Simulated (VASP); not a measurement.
# GaAs(110): relaxation, ionisation energy and affinity

Where do the bulk band edges lie against the vacuum outside GaAs(110)? The crystal is strained by -1 % in the plane, against this functional's own lattice.

Calculated with VASP 6.6.1; PBE; plane waves and PAW (Ga, As), in the first sound run; inputs show where later runs differ.

**Measured values to reproduce.**

“Investigation of Radiation Effect on Structural and Optical Properties of GaAs under High-Energy Electron Irradiation” (2022, pmc:9457441) reports for GaAs, zincblende, by high-resolution XRD, reciprocal space mapping (commercial semi-insulating (001) wafer, relaxed): lattice constant a (cubic a from (004) reciprocal space maps; peak position was aligned …) 5.653 Å [Peak position aligned to 66.049 deg for all samples, so the value is effectively fixed by …].

For GaAs, zincblende (semi-insulating GaAs(001) reference substrate with native oxide, 300 K), “Evidence of valence band perturbations in GaAsN/GaAs(001): A combined variable-angle spectroscopic ellipsometry and modulated photoreflectance investigation” (2008, arxiv:0805.2212) gives, by variable-angle spectroscopic ellipsometry, parametric critical-point fit: band gap (direct gap E0 at Gamma from ellipsometry) 1.412 ± 0.01 eV.

## Step 1: The structure

It takes space group F-43m (No. 216, cubic). Conventional cell: a = 5.650 Å, b = 5.650 Å, c = 5.650 Å, α = 90.00°, β = 90.00°, γ = 90.00°. Nearest to Ga lie 4 As at 2.45 Å. Nearest to As lie 4 Ga at 2.45 Å. Farther neighbours are not listed.

Coordinates:

```
Ga As
1.0
     0.00000    2.82500    2.82500
     2.82500    0.00000    2.82500
     2.82500    2.82500    0.00000
Ga As
1 1
Direct
  0.00000 0.00000 0.00000
  0.25000 0.25000 0.25000
```

## Step 2: Relaxing the bulk crystal

First cell and atoms are relaxed at a raised cutoff, so that later runs start from this functional's own cell.

File INCAR:

```
SYSTEM = GaAs
PREC = Accurate
ENCUT = 350
EDIFF = 1E-06
NELM = 120
ISMEAR = 0
SIGMA = 0.03
LREAL = .FALSE.
ALGO = Normal
GGA = PE
NBANDS = 10
LORBIT = 11
LWAVE = .FALSE.
LCHARG = .FALSE.
KPAR = 4
IBRION = 2
NSW = 40
ISIF = 3
EDIFFG = -0.02
POTIM = 0.4
```

File POSCAR:

```
GaAs
1.0
    0.0000000000      2.8250000000      2.8250000000
    2.8250000000      0.0000000000      2.8250000000
    2.8250000000      2.8250000000      0.0000000000
Ga As
1 1
Direct
    0.0000000000      0.0000000000      0.0000000000
    0.2500000000      0.2500000000      0.2500000000
```

File KPOINTS:

```
Automatic mesh
0
Gamma
6 6 6
0 0 0
```

The projector-augmented-wave data sets are Ga and As (PBE family, release 64).

Started as:

```console
$ mpirun -np 4 vasp_std
```

What it wrote:

```text
[banner, memory and clock lines left out]
running    4 mpi-ranks, on    1 nodes
 distrk:  each k-point on    1 cores,    4 groups
 distr:  one band on    1 cores,    1 groups

 POSCAR found type information on POSCAR GaAs
 POSCAR found :  2 types and       2 ions
 LDA part: xc-table for (Slater+PW92), standard interpolation
 POSCAR, INCAR and KPOINTS ok, starting setup
 FFT: planning ... GRIDC
 FFT: planning ... GRID_SOFT
 FFT: planning ... GRID
 WAVECAR not read
 entering main loop
       N       E                     dE             d eps       ncg     rms          rms(c)
DAV:   1     0.119770612326E+02    0.11977E+02   -0.28754E+03   320   0.510E+02
DAV:   2    -0.778037388853E+01   -0.19757E+02   -0.19415E+02   398   0.817E+01
DAV:   3    -0.840787242070E+01   -0.62750E+00   -0.62671E+00   392   0.156E+01
DAV:   4    -0.841050879428E+01   -0.26364E-02   -0.26362E-02   364   0.117E+00
DAV:   5    -0.841051751067E+01   -0.87164E-05   -0.87163E-05   386   0.663E-02    0.389E+00
DAV:   6    -0.826278041946E+01    0.14774E+00   -0.23358E-01   336   0.193E+00    0.229E+00
DAV:   7    -0.822798538467E+01    0.34795E-01   -0.13070E-01   358   0.163E+00    0.599E-01
DAV:   8    -0.822767517305E+01    0.31021E-03   -0.10865E-02   344   0.516E-01    0.973E-02
DAV:   9    -0.822791280555E+01   -0.23763E-03   -0.50264E-04   378   0.139E-01    0.520E-02
DAV:  10    -0.822801065103E+01   -0.97845E-04   -0.12557E-04   340   0.681E-02    0.904E-03
DAV:  11    -0.822801461372E+01   -0.39627E-05   -0.10536E-05   376   0.157E-02    0.651E-03
DAV:  12    -0.822801481015E+01   -0.19643E-06   -0.17191E-06   350   0.686E-03
   1 F= -.82280148E+01 E0= -.82280148E+01  d E =-.822801E+01
 curvature:   0.00 expect dE= 0.000E+00 dE for cont linesearch  0.000E+00
 trial: gam= 0.00000 g(F)=  0.342E-47 g(S)=  0.810E-01 ort = 0.000E+00 (trialstep = 0.100E+01)
 search vector abs. value=  0.810E-01
 bond charge predicted
       N       E                     dE             d eps       ncg     rms          rms(c)
DAV:   1    -0.831626521130E+01   -0.88251E-01   -0.13379E+00   340   0.529E+00    0.112E+00
DAV:   2    -0.827358930557E+01    0.42676E-01   -0.78038E-02   330   0.133E+00    0.545E-01
DAV:   3    -0.826167180572E+01    0.11917E-01   -0.34140E-02   332   0.804E-01    0.171E-01
DAV:   4    -0.826075041455E+01    0.92139E-03   -0.20929E-03   348   0.223E-01    0.742E-02
DAV:   5    -0.826068294302E+01    0.67472E-04   -0.21226E-04   362   0.769E-02    0.502E-02
DAV:   6    -0.826069528139E+01   -0.12338E-04   -0.17534E-05   336   0.226E-02    0.591E-03
DAV:   7    -0.826069406623E+01    0.12152E-05   -0.42359E-06   358   0.748E-03    0.190E-03
DAV:   8    -0.826069431248E+01   -0.24625E-06   -0.47657E-07   306   0.440E-03
   2 F= -.82606943E+01 E0= -.82606762E+01  d E =-.326795E-01
 trial-energy change:   -0.032680  1 .order   -0.034672   -0.080972    0.011629
 step:   0.8588(harm=  0.8744)  dis= 0.00000  next Energy=    -8.261521 (dE=-0.335E-01)
 bond charge predicted
       N       E                     dE             d eps       ncg     rms          rms(c)
DAV:   1    -0.826259826086E+01   -0.19042E-02   -0.27133E-02   340   0.769E-01    0.160E-01
DAV:   2    -0.826176412951E+01    0.83413E-03   -0.14722E-03   340   0.184E-01    0.775E-02
DAV:   3    -0.826153176972E+01    0.23236E-03   -0.70033E-04   330   0.115E-01    0.273E-02
DAV:   4    -0.826151674883E+01    0.15021E-04   -0.40247E-05   350   0.309E-02    0.124E-02
DAV:   5    -0.826151574133E+01    0.10075E-05   -0.48787E-06   354   0.116E-02    0.755E-03
DAV:   6    -0.826151547824E+01    0.26309E-06   -0.32316E-07   216   0.306E-03
   3 F= -.82615155E+01 E0= -.82615153E+01  d E =-.335007E-01
 curvature:  -0.43 expect dE=-0.185E-06 dE for cont linesearch -0.185E-06
 trial: gam=-0.00230 g(F)=  0.548E-48 g(S)=  0.430E-06 ort = 0.187E-03 (trialstep = 0.972E+00)
 search vector abs. value=  0.102E-09
 reached required accuracy - stopping structural energy minimisation
```

It took 5.2 s on 4 MPI ranks of AMD EPYC 7R43, shared host; peak memory 0.43 GiB; 18 s of CPU time.

The logs omit lines about the potential files and the build; timing stands in the text.

OUTCAR, selected parts (step 2):

```text
ion  position               nearest neighbor table
   1  0.000  0.000  0.000-   2 2.45   2 2.45   2 2.45   2 2.45
   2  0.250  0.250  0.250-   1 2.45   1 2.45   1 2.45   1 2.45

  LATTYP: Found a face centered cubic cell.
 ALAT       =     5.6500000000

 Subroutine GETGRP returns: Found 24 space group operations
 (whereof 24 operations were pure point group operations)

The static configuration has the point symmetry T_d .

 Found     16 irreducible k-points:

   k-points           NKPTS =     16   k-points in BZ     NKDIM =     16   number of bands    NBANDS=     10

   dimension x,y,z NGX =    24 NGY =   24 NGZ =   24
   dimension x,y,z NGXF=    48 NGYF=   48 NGZF=   48

   ENCUT  =  350.0 eV  25.72 Ry    5.07 a.u.   6.09  6.09  6.09*2*pi/ulx,y,z

   NELECT =       8.0000    total number of electrons

 k-points in reciprocal lattice and weights: Automatic mesh
   0.00000000  0.00000000  0.00000000       0.005
   0.16666667  0.00000000  0.00000000       0.037
   0.33333333  0.00000000  0.00000000       0.037
   0.50000000  0.00000000  0.00000000       0.019
   0.16666667  0.16666667  0.00000000       0.028
   0.33333333  0.16666667  0.00000000       0.111
   0.50000000  0.16666667  0.00000000       0.111
  -0.33333333  0.16666667  0.00000000       0.111
  -0.16666667  0.16666667  0.00000000       0.056
[...]
-0.33333333  0.33333333  0.16666667       0.111
  -0.33333333  0.50000000  0.16666667       0.056

 average (electrostatic) potential at core
       1 -15.0668       2 -51.8626

 E-fermi :   2.3865

 k-point     1 :       0.0000    0.0000    0.0000
  band No.  band energies     occupation
      1     -10.0088      2.00000
      2       2.3065      1.99984
      3       2.3065      1.99984
      4       2.3065      1.99984
      5       2.4605      0.00049
      6       6.0434      0.00000
      7       6.0434      0.00000
      8       6.0434      0.00000
      9       9.7457      0.00000
    ...

 k-point     2 :       0.1667    0.0000    0.0000
  band No.  band energies     occupation
      1      -9.7342      2.00000
      2      -0.3891      2.00000
      3       1.9589      2.00000
      4       1.9589      2.00000
      5       3.7458      0.00000
      6       6.5547      0.00000
      7       6.5547      0.00000
      8       6.8448      0.00000
      9      11.0709      0.00000
    ...

 k-point     3 :       0.3333    0.0000    0.0000
  band No.  band energies     occupation
      1      -9.0254      2.00000
      2      -2.8737      2.00000
      3       1.4532      2.00000
      4       1.4532      2.00000
      5       3.3926      0.00000
      6       6.9761      0.00000
      7       6.9761      0.00000
      8       9.2944      0.00000
      9      10.9504      0.00000
    ...

  Total        0.0027247      0.0027247      0.0027247      0.0000000      0.0000000      0.0000000
  in kB        0.0913399      0.0913399      0.0913399      0.0000000      0.0000000      0.0000000
  external PRESSURE =       0.0913399 kB  Pullay stress =       0.0000000 kB

  energy-cutoff  :      350.00
  volume of cell :       47.79
      direct lattice vectors                 reciprocal lattice vectors
    -0.000000000  2.880366367  2.880366367    -0.173589029  0.173589029  0.173589029
     2.880366367  0.000000000  2.880366367     0.173589029 -0.173589029  0.173589029
     2.880366367  2.880366367 -0.000000000     0.173589029  0.173589029 -0.173589029

 POSITION                                       TOTAL-FORCE (eV/Angst)
 -----------------------------------------------------------------------------------
      0.00000      0.00000     -0.00000         0.000000     -0.000000     -0.000000
      1.44018      1.44018      1.44018        -0.000000      0.000000      0.000000
 -----------------------------------------------------------------------------------
    total drift:                                0.000000      0.000000      0.000000

  FREE ENERGIE OF THE ION-ELECTRON SYSTEM (eV)
  ---------------------------------------------------
  free  energy   TOTEN  =        -8.2615154782 eV

  energy  without entropy=       -8.2615151084  energy(sigma->0) =       -8.26151529

 reached required accuracy - stopping structural energy minimisation

 total charge
# of ion       s       p       d       tot
------------------------------------------
    1        1.080   1.123   0.123   2.327
    2        1.213   1.568   0.025   2.805
--------------------------------------------------
tot          2.293   2.691   0.148   5.132

[... 3 further parts left out ...]
```

CONTCAR:

```
GaAs
   1.00000000000000
    -0.0000000000000000    2.8803663672215962    2.8803663672215962
     2.8803663672215962    0.0000000000000000    2.8803663672215962
     2.8803663672215962    2.8803663672215962   -0.0000000000000000
  Ga              As
     1     1
Direct
     0.0000000000000000    0.0000000000000000    0.0000000000000000
     0.2500000000000000    0.2500000000000000    0.2500000000000000
```

The data set Ga keeps the semicore shell frozen, which is cheaper and a little less accurate. The run keeps the 24 symmetry operations of its start, so it cannot find a distortion of lower symmetry.

Step by step:

| step | energy less that of the first step (eV) | largest force (eV/Å) | pressure (GPa) | volume (Å³) |
| --- | --- | --- | --- | --- |
| 1 | 0.0000 | 0.0000 | 4.20 | 45.09 |
| 2 | -0.0327 | 0.0000 | -0.56 | 48.25 |
| 3 | -0.0335 | 0.0000 | 0.01 | 47.79 |

| conventional cell, symmetrised | before | after | change |
| --- | --- | --- | --- |
| a (Å) | 5.650 | 5.761 | +2.0 % |
| b (Å) | 5.650 | 5.761 | +2.0 % |
| c (Å) | 5.650 | 5.761 | +2.0 % |
| volume (Å³/atom) | 22.55 | 23.90 | +6.0 % |

The relaxed structure:

```
Ga As
1.0
     0.00000    2.88037    2.88037
     2.88037    0.00000    2.88037
     2.88037    2.88037    0.00000
Ga As
1 1
Cartesian
  0.0000 0.0000 0.0000
  1.4402 1.4402 1.4402
```

Numbers from this step:

```yaml
electronic_cycles: 26
electrons: 8
free_energy_toten: -8.262 eV
fermi_energy: 2.386 eV
```

The run ended after 3 ionic steps, 0.034 eV below its first step, once forces and stress met EDIFFG = -0.02.

## Step 3: Relax the host again, on a new basis

The volume changed by more than 5 %, so the plane waves of the start no longer fit; a second relaxation removes that error.

INCAR: that of step 2 with these lines changed.

```diff
@@ -16,3 +16,3 @@
 IBRION = 2
-NSW = 40
+NSW = 30
 ISIF = 3
```

File POSCAR:

```
GaAs
1.0
    0.0000000000      2.8803663672      2.8803663672
    2.8803663672      0.0000000000      2.8803663672
    2.8803663672      2.8803663672      0.0000000000
Ga As
1 1
Direct
    0.0000000000      0.0000000000      0.0000000000
    0.2500000000      0.2500000000      0.2500000000
```

KPOINTS is that of step 2.

Started as:

```console
$ mpirun -np 4 vasp_std
```

What it wrote:

```text
[... set-up lines as in an earlier step ...]
 entering main loop
       N       E                     dE             d eps       ncg     rms          rms(c)
DAV:   1     0.116464284439E+02    0.11646E+02   -0.26535E+03   320   0.490E+02
DAV:   2    -0.771264067022E+01   -0.19359E+02   -0.18715E+02   462   0.796E+01
DAV:   3    -0.842182383760E+01   -0.70918E+00   -0.70790E+00   368   0.156E+01
DAV:   4    -0.842569222279E+01   -0.38684E-02   -0.38681E-02   394   0.128E+00
DAV:   5    -0.842570247490E+01   -0.10252E-04   -0.10252E-04   368   0.657E-02    0.359E+00
DAV:   6    -0.828950356471E+01    0.13620E+00   -0.24714E-01   344   0.192E+00    0.210E+00
DAV:   7    -0.826150496150E+01    0.27999E-01   -0.12128E-01   366   0.154E+00    0.586E-01
DAV:   8    -0.826130323085E+01    0.20173E-03   -0.10737E-02   358   0.508E-01    0.941E-02
DAV:   9    -0.826156619627E+01   -0.26297E-03   -0.59956E-04   372   0.145E-01    0.524E-02
DAV:  10    -0.826166778389E+01   -0.10159E-03   -0.14625E-04   350   0.718E-02    0.984E-03
DAV:  11    -0.826167232016E+01   -0.45363E-05   -0.11689E-05   392   0.165E-02    0.682E-03
DAV:  12    -0.826167272938E+01   -0.40922E-06   -0.19468E-06   340   0.714E-03
   1 F= -.82616727E+01 E0= -.82616725E+01  d E =-.826167E+01
 curvature:   0.00 expect dE= 0.000E+00 dE for cont linesearch  0.000E+00
 trial: gam= 0.00000 g(F)=  0.121E-46 g(S)=  0.234E-06 ort = 0.000E+00 (trialstep = 0.100E+01)
 search vector abs. value=  0.234E-06
 reached required accuracy - stopping structural energy minimisation
```

Run time: 5 s. Hardware: 4 MPI ranks; peak memory 0.45 GiB; 17 s of CPU time.

OUTCAR, selected parts (step 3):

```text
  LATTYP: Found a face centered cubic cell.
 ALAT       =     5.7607327344

The static configuration has the point symmetry T_d .

 Found     16 irreducible k-points:

   dimension x,y,z NGX =    28 NGY =   28 NGZ =   28
   dimension x,y,z NGXF=    56 NGYF=   56 NGZF=   56

   ENCUT  =  350.0 eV  25.72 Ry    5.07 a.u.   6.21  6.21  6.21*2*pi/ulx,y,z

   NELECT =       8.0000    total number of electrons

 E-fermi :   2.3865

 k-point     1 :       0.0000    0.0000    0.0000
  band No.  band energies     occupation
      1     -10.0089      2.00000
      2       2.3065      1.99984
      3       2.3065      1.99984
      4       2.3065      1.99984
      5       2.4604      0.00049
      6       6.0434      0.00000
      7       6.0434      0.00000
      8       6.0434      0.00000
      9       9.7451      0.00000
    ...

 k-point     2 :       0.1667    0.0000    0.0000
  band No.  band energies     occupation
      1      -9.7342      2.00000
      2      -0.3891      2.00000
      3       1.9589      2.00000
      4       1.9589      2.00000
      5       3.7457      0.00000
      6       6.5547      0.00000
      7       6.5547      0.00000
      8       6.8446      0.00000
      9      11.0704      0.00000
    ...

  Total        0.0020089      0.0020089      0.0020089     -0.0000000     -0.0000000      0.0000000
  in kB        0.0673432      0.0673432      0.0673432     -0.0000000     -0.0000000      0.0000000
  external PRESSURE =       0.0673432 kB  Pullay stress =       0.0000000 kB

  energy-cutoff  :      350.00
  volume of cell :       47.79
      direct lattice vectors                 reciprocal lattice vectors
     0.000000000  2.880366367  2.880366367    -0.173589029  0.173589029  0.173589029
     2.880366367  0.000000000  2.880366367     0.173589029 -0.173589029  0.173589029
     2.880366367  2.880366367  0.000000000     0.173589029  0.173589029 -0.173589029

 POSITION                                       TOTAL-FORCE (eV/Angst)
 -----------------------------------------------------------------------------------
      0.00000      0.00000      0.00000         0.000000      0.000000     -0.000000
      1.44018      1.44018      1.44018        -0.000000     -0.000000      0.000000
 -----------------------------------------------------------------------------------
    total drift:                                0.000000      0.000000      0.000000

  FREE ENERGIE OF THE ION-ELECTRON SYSTEM (eV)
  ---------------------------------------------------
  free  energy   TOTEN  =        -8.2616727294 eV

  energy  without entropy=       -8.2616723549  energy(sigma->0) =       -8.26167254

[... 5 parts as in an earlier step ...]

[... 6 further parts left out ...]
```

CONTCAR:

```
GaAs
   1.00000000000000
     0.0000000000000000    2.8803663672000002    2.8803663672000002
     2.8803663672000002    0.0000000000000000    2.8803663672000002
     2.8803663672000002    2.8803663672000002    0.0000000000000000
  Ga              As
     1     1
Direct
     0.0000000000000000    0.0000000000000000    0.0000000000000000
     0.2500000000000000    0.2500000000000000    0.2500000000000000
```

Little changed from the start: no atom moved by 0.005 Å and no cell edge by 0.1 %.

This step gave:

| Property | Result |
| --- | --- |
| electronic cycles | 12 |

The start already met the threshold, so nothing moved.

(Continued in part 2 of 4.)

[Lines on the potential files, build, host, timing and source positions are cut from VASP's logs without a mark.]

[Logs are printed without paths, hosts, clocks, repeated set-up lines and the standing remarks that a program may print on its own settings, such as how far it seeks lower states.]

[Hosts, paths, dates, database ids (printed as entryN), source tags and the programs' standing remarks are cut or masked in the printed files.]

[Runs that stopped without an error message from VASP are left out.]

[In band tables of VASP the shares of atoms and orbitals are scaled to a sum of 1 inside the atoms' spheres.]
